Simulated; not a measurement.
**KEuS2 (R-3m): the volume from the results**

The reference geometry is a measured structure from COD; nothing is relaxed.

Settings: PBE, 10×10×10 k mesh, Fermi–Dirac smearing of 0.05 eV. PAW means the program on its default frozen-core files. Site moments are integrated in spheres about the atoms.

The run was typed so:

```yaml
crystal:
  lattice:
    - [2.04905, 1.1830195691, 7.2737333333]
    - [-2.04905, 1.1830195691, 7.2737333333]
    - [0.0, -2.3660391382, 7.2737333333]
  atoms:
    - { symbol: K, position: [0.0, 0.0, 0.0] }
    - { symbol: Eu, position: [0.5, 0.5, 0.5], spin: 7.0 }
    - { symbol: S, position: [0.23536, 0.23536, 0.23536] }
    - { symbol: S, position: [0.76464, 0.76464, 0.76464] }
magnetization:
  spin_polarized: true
kpoints:
  mp_grid: { grid: [10, 10, 10] }
scf:
  occupations: { method: fermi_dirac, width: 0.05 }
hamiltonian:
  xc: pbe
  pseudopotentials: { kind: paw }
output:
  forces: true
  stress: true
  eigenvalues: true
  populations: true
```

Command: `dft run input.yaml --threads 2 --pin off --max-ram 6144MiB --backend cpu --events-out ev --progress --plain --runs-dir out`

The cell is scaled evenly, and every run starts from the same moments. Some of the runs:

```
V/V₀  cell moment (μB)  largest site moment (μB)  F − F(V₀) (meV/atom)
0.66              6.00                      6.00                  1081
0.74              6.00                      6.09                   556
0.86              6.00                      6.20                   152
```

Another run of the series gave cell moment (μB) = 6.00, largest site moment (μB) = 6.15, F − F(V₀) (meV/atom) = 310. At which V/V₀ was it made?
A. 0.8
B. 1.04
C. 1.25
D. 0.96
E. 1.1
F. 0.92

A. V/V₀ = 0.8.

Another run of the series gave cell moment (μB) = 6.00, largest site moment (μB) = 6.45, F − F(V₀) (meV/atom) = 95. At which V/V₀ was it made?
A. 0.92
B. 1.04
C. 1.1
D. 0.8
E. 1.25
F. 0.96

E. V/V₀ = 1.25.

The whole series:

| V/V₀ | cell moment (μB) | largest site moment (μB) | F − F(V₀) (meV/atom) |
| --- | --- | --- | --- |
| 0.66 | 6.00 | 6.00 | 1081 |
| 0.74 | 6.00 | 6.09 | 556 |
| 0.8 | 6.00 | 6.15 | 310 |
| 0.86 | 6.00 | 6.20 | 152 |
| 0.92 | 6.00 | 6.24 | 57 |
| 0.96 | 6.00 | 6.27 | 20 |
| 1 | 6.00 | 6.30 | 0 |
| 1.04 | 6.00 | 6.33 | -7 |
| 1.1 | 6.00 | 6.37 | 3 |
| 1.25 | 6.00 | 6.45 | 95 |

Without U a semilocal functional puts the f levels too near the Fermi level, which can change moments and the order of magnetic states; site and cell moments are spin moments. Under strong compression frozen cores are worth checking against an all-electron run. Spin–orbit coupling is left out although heavy atoms are present. With open f shells a run can end in a state that isn't the lowest. The magnetic state is the one that this cell and start allow. It needn't be the compound's measured order, which may need a larger cell or be absent.

Time and hardware: 10 timed runs behind this (inputs of 4 atoms) took 29 to 61 s of wall time each (median 38 s), on 2 threads of Arm Neoverse V1. The hosts were shared, so the times are rough. The program was a development build.
